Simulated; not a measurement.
Input and command of a calculation (plane waves; scalar-relativistic PAW potentials unless the input names others):

```yaml
crystal:
  lattice:
    - [0.0, 2.21023549, 2.21023549]
    - [2.21023549, 0.0, 2.21023549]
    - [2.21023549, 2.21023549, 0.0]
  atoms:
    - { symbol: Ag, position: [0.0, 0.0, 0.0] }
    - { symbol: I, position: [0.5, 0.5, 0.5] }
basis:
  ecutwfc: 420
kpoints:
  mp_grid: { grid: [8, 8, 8] }
hamiltonian:
  xc: pbe
scf:
  occupations: { method: gaussian, width: 0.02 }
  max_iter: 80
output:
  forces: true
  eigenvalues: true
  stress: true
```

```bash
dft run input.yaml --threads 1 --pin off --max-ram 1331MiB --backend cpu --events-out ev --progress --plain --runs-dir out
```

Abridged log:
```
Basis set: ecut = 420 eV, 411 PW (Γ), exchange–correlation on 48×48×48 points (8 copies of the dense FFT grid, shifted against one another)
Bands: 22, of which v1, the nominal top of the filled ones, is band 18 counted from 1 (17 counted from 0)
Symmetry: 48 space group operations
k-points: 29 of 512
SCF iter   1: F=—  HF=-15083.896245 eV  |F-HF|=—  |Δ(HF+E_count)|=         —  Δρ=4.10e-2  dr2=2.76e-1  ethr=1.77e-3  ⟨swp⟩=6.0  Hψ=3009  notcnv=0
SCF iter   2: F=—  HF=-15083.802810 eV  |F-HF|=—  |Δ(HF+E_count)|=   9.34e-2  Δρ=1.64e-2  dr2=4.13e-2  ethr=7.68e-4  ⟨swp⟩=2.0  Hψ=1286  notcnv=0  defer=2
SCF iter   3: F=—  HF=-15083.789322 eV  |F-HF|=—  |Δ(HF+E_count)|=   1.35e-2  Δρ=5.05e-3  dr2=2.12e-3  ethr=1.15e-4  ⟨swp⟩=2.4  Hψ=1015  notcnv=0  defer=2
SCF iter   4: F=—  HF=-15083.788352 eV  |F-HF|=—  |Δ(HF+E_count)|=   9.70e-4  Δρ=1.49e-3  dr2=1.41e-4  ethr=5.89e-6  ⟨swp⟩=2.0  Hψ=1010  notcnv=0  defer=2
SCF iter   5: F=—  HF=-15083.788331 eV  |F-HF|=—  |Δ(HF+E_count)|=   2.06e-5  Δρ=1.74e-4  dr2=2.17e-6  ethr=3.93e-7  ⟨swp⟩=2.0  Hψ=889  notcnv=0  defer=2
SCF iter   6: F=—  HF=-15083.788331 eV  |F-HF|=—  |Δ(HF+E_count)|=   2.72e-7  Δρ=1.24e-5  dr2=1.34e-8  ethr=2.78e-10  ⟨swp⟩=4.0  Hψ=3054  notcnv=0
SCF iter   7: F=-15083.788331 eV  HF=-15083.788331 eV  |F-HF|=3.64e-12  |Δ(HF+E_count)|=   2.00e-9  Δρ=1.18e-6  dr2=6.49e-11  ethr=3.72e-11  ⟨swp⟩=2.0  Hψ=2186  notcnv=0
the search or the solves at the SCF's close seem to have found levels that the self-consistency loop had missed (the run counts 1). By its estimate they hold under 1e-12 electrons; where the run keeps them, the occupations were computed again with them
SCF 1 converged in 7 iterations: F = -15083.788331 eV  dr2 = 6.49e-11
SCF converged after 7 iterations
Free energy (F): -15083.788331 eV
Harris-Foulkes:  -15083.788331 eV  (|F-HF|=3.64e-12)
Internal energy: -15083.787805 eV  (E = F + TS)
E sigma→0 (E₀):  -15083.788068 eV
Entropy (-TS):   -0.000526 eV (-0.263 meV/atom)
Fermi energy:    37.815767 eV
--- Forces (eV/Å), atoms counted from 1 ---
  atom   1  Ag     0.00000000     0.00000000     0.00000000
  atom   2  I      0.00000000     0.00000000     0.00000000
--- Stress (GPa, compression-positive) ---
      469.459160       0.000000       0.000000
        0.000000     469.459160       0.000000
        0.000000       0.000000     469.459160
  P = ⅓ Tr σ = 469.4592 GPa (4694.592 kbar)
```

**Question.** The run was meant for a cell not far from equilibrium. Find the fault.

**Answer.** The fault is a lattice far too small (lattice vectors times 0.700). Setting it back cures it. The run converged all the same, with an energy at zero smearing 10.0 eV/atom above the reference's, pressure 469.46 GPa, largest force 0.000 eV/Å, no gap on the mesh, so convergence alone doesn't show that an input is right. A reference run of the cell with lattice vectors 0.0000 3.1575 3.1575; 3.1575 0.0000 3.1575; 3.1575 3.1575 0.0000 Å and the atoms in their places converged with pressure -2.12 GPa, largest force 0.000 eV/Å, gap on the mesh 0.91 eV.

Run times: of two timed runs behind this (inputs of 2 atoms), the shorter needed 3.7 s of wall time and the longer 4.7 s, on one thread (processor not recorded). Of these: PBE single point, 4.7 s. The program was a development build.
